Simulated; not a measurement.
Crystal: LaTe2.

```
La Te
1.0
     4.55600    0.00000    0.00000
     0.00000    4.55600    0.00000
     0.00000    0.00000    9.17600
La Te
2 4
Cartesian
  0.0000 2.2780 6.6526
  2.2780 0.0000 2.5234
  0.0000 2.2780 3.3217
  2.2780 0.0000 5.8543
  2.2780 2.2780 0.0000
  0.0000 0.0000 0.0000
```

Base run:

- Program: an electronic-structure code
- Functional: PBEsol
- Potentials or basis: built-in PAW
- Cutoff: 420 eV (not typed: the program's choice for these potentials)
- k mesh: 6 × 6 × 3
- Occupations: fermi-dirac, width 0.05 eV
- Spin: no spin polarisation

Its results: band gap on the k mesh none (metal or under the smearing width); pressure -1.9 GPa; largest force 0.116 eV/Å.

Question: The run is repeated on the same cell with these changes: functional from PBEsol to LDA. What comes out?

Answer: Band gap on the k mesh none (metal or under the smearing width); pressure -3.2 GPa; largest force 0.119 eV/Å.

LDA binds more tightly than PBEsol, so the same cell stands under less pressure.

Caveats: spin-orbit coupling is left out, which moves the levels of the heavy elements; the PAW data sets come from PBE, with cores solved anew for the run's functional, which leaves a small shift of forces and pressure.

Wall times with 6 atoms in the input: LDA band structure, 5.8 s; PBEsol band structure, 6.9 s. They ran on 2 threads of AMD EPYC 9R05 (Zen 5). The times give a sense of scale, and aren't a controlled comparison. The hosts were shared, and the program was a development build.
